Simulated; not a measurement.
Input and output of a relaxation of cell and atoms on SnS (started from an entry of an open crystallographic database) (PBE-D3(BJ)). The input holds the cell as the database lists it.

input.yaml:
```yaml
crystal:
  lattice:
    - [0.0, 2.9, 2.9]
    - [2.9, 0.0, 2.9]
    - [2.9, 2.9, 0.0]
  atoms:
    - { symbol: Sn, position: [0.5, 0.5, 0.5] }
    - { symbol: S, position: [0.0, 0.0, 0.0] }
kpoints:
  mp_grid: { grid: [8, 8, 8] }
hamiltonian:
  xc: pbe
  dispersion: d3bj
scf:
  occupations: { method: fermi_dirac, width: 0.02 }
relax:
  f_tol: 0.005
  cell: {}
```

Run as `dft run input.yaml --threads 2 --pin off --max-ram 2211MiB --backend cpu --events-out ev --progress --plain --runs-dir out`.

**Question.** What will the output look like, and what does it show?

**Answer.** Output, abridged:
```
Functional definition: PBE
Crystal: 2 atoms, lattice volume = 48.778 Å³
Basis set: ecut = 420 eV, 941 PW (Γ)
Bands: 14, of which v1, the nominal top of the filled ones, is band 10 counted from 1 (9 counted from 0)
Symmetry: 48 space group operations
Space group: Fm-3m (ITA 225)
k-points: 29 of 512
preconditioner: auto → none  [insulator: Δε(μ)=0.633 eV  σ=0.020 eV  ℏωp=23.8 eV]
SCF 1 converged in 6 iterations: F = -6927.769731 eV  dr2 = 1.96e-8
relax step 1: F+E_penalty+E_count = -6927.76973109 eV  P = -0.946 GPa  Ω = 48.778 Å³
SCF 2 converged in 6 iterations: F = -6927.771658 eV  dr2 = 4.02e-11
relax step 2: F+E_penalty+E_count = -6927.77165785 eV  P = +0.525 GPa  Ω = 47.551 Å³
SCF 3 converged in 6 iterations: F = -6927.772271 eV  dr2 = 6.70e-12
relax step 3: F+E_penalty+E_count = -6927.77227114 eV  P = -0.013 GPa  Ω = 47.982 Å³
SCF 4 converged in 8 iterations: F = -6927.772149 eV  dr2 = 2.48e-17
relax step 4: F+E_penalty+E_count = -6927.77214859 eV  P = -0.013 GPa  Ω = 47.982 Å³  (SCF on a basis re-selected at this cell)
SCF converged after 8 iterations
Free energy (F): -6927.772149 eV
Fermi energy:    9.214045 eV
--- Stress (GPa, compression-positive) ---
       -0.012793       0.000000       0.000000
        0.000000      -0.012793       0.000000
        0.000000       0.000000      -0.012793
  P = ⅓ Tr σ = -0.0128 GPa (-0.128 kbar)
--- Relaxed structure (3 steps of the walk, 3 accepted, 1 SCFs on fresh bases) ---
  F+E_penalty+E_count = -6927.77214859 eV
  cell:  # Å, volume = 47.9817 Å³
    - [0.000000, 2.884132, 2.884132]
    - [2.884132, 0.000000, 2.884132]
    - [2.884132, 2.884132, 0.000000]
  atoms:
    - { symbol: Sn, position: [0.500000, 0.500000, 0.500000] }
    - { symbol: S, position: [0.000000, 0.000000, 0.000000] }
```
Iteration counts and the last digits belong to this one run.

The walk took 3 steps and changed the volume by -1.6 %. The last SCF, on a fresh basis, lies 1.2 meV an atom below the first. At the end: the symmetry is Fm-3m (No. 225, cubic); conventional cell a = 5.768 Å, 23.99 Å³ an atom. Sn is surrounded by 6 S at 2.88 Å; S is surrounded by 6 Sn at 2.88 Å.

The values are computed, spin-unpolarised, and not measurements.

Wall times with 2 atoms in the input: PBE band structure, 1.1 s; PBE-D3(BJ) relaxation, 2.3 s. They ran on 2 threads (processor not recorded). The times give a sense of scale, and aren't a controlled comparison. The program was a development build.
